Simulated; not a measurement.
# ZnO: the cost of one run

Program: an electronic-structure code. Level of theory: DFT PBE, scalar-relativistic, plane waves, PAW. These are calculated values, not measurements.

1 further run of the same task is left out (set aside as unsound or not needed).

## (1) The starting structure

It takes space group F-43m (No. 216, cubic). Conventional cell: a = 4.629 Å, b = 4.629 Å, c = 4.629 Å, α = 90.00°, β = 90.00°, γ = 90.00°. Zn (site symmetry -43m) is surrounded by 4 O at 2.00 Å. Around O (site symmetry -43m) lie 4 Zn at 2.00 Å.

Coordinates:

```cif
data_structure
_symmetry_space_group_name_H-M 'P 1'
_symmetry_Int_Tables_number 1
_cell_length_a 3.2732
_cell_length_b 3.2732
_cell_length_c 3.2732
_cell_angle_alpha 60.000
_cell_angle_beta 60.000
_cell_angle_gamma 60.000
_cell_volume 24.80
loop_
_atom_site_label
_atom_site_type_symbol
_atom_site_fract_x
_atom_site_fract_y
_atom_site_fract_z
_atom_site_occupancy
Zn1 Zn 0.00000 0.00000 0.00000 1
O1 O 0.75000 0.75000 0.75000 1
```

The structure comes from the Crystallography Open Database.

## (2) A change within the space group

The change: strain xx, yy, zz, yz, xz, xy = +0.6, +0.6, +0.6, +0.0, +0.0, +0.0 %.

File input.yaml:

```yaml
crystal:
  lattice:
    - [0.0, 2.327576925, 2.327576925]
    - [2.327576925, 0.0, 2.327576925]
    - [2.327576925, 2.327576925, 0.0]
  atoms:
    - { symbol: Zn, position: [0.0, 0.0, 0.0] }
    - { symbol: O, position: [0.75, 0.75, 0.75] }
basis:
  ecutwfc: 420
kpoints:
  mp_grid: { grid: [10, 10, 10] }
hamiltonian:
  xc: pbe
scf:
  occupations: { method: gaussian, width: 0.02 }
output:
  forces: true
  stress: true
  eigenvalues: true
```

Q: Estimate wall time and peak memory on 1 thread of an x86-64 CPU, shared host.

About 2 s, with a peak of 0.43 GiB.
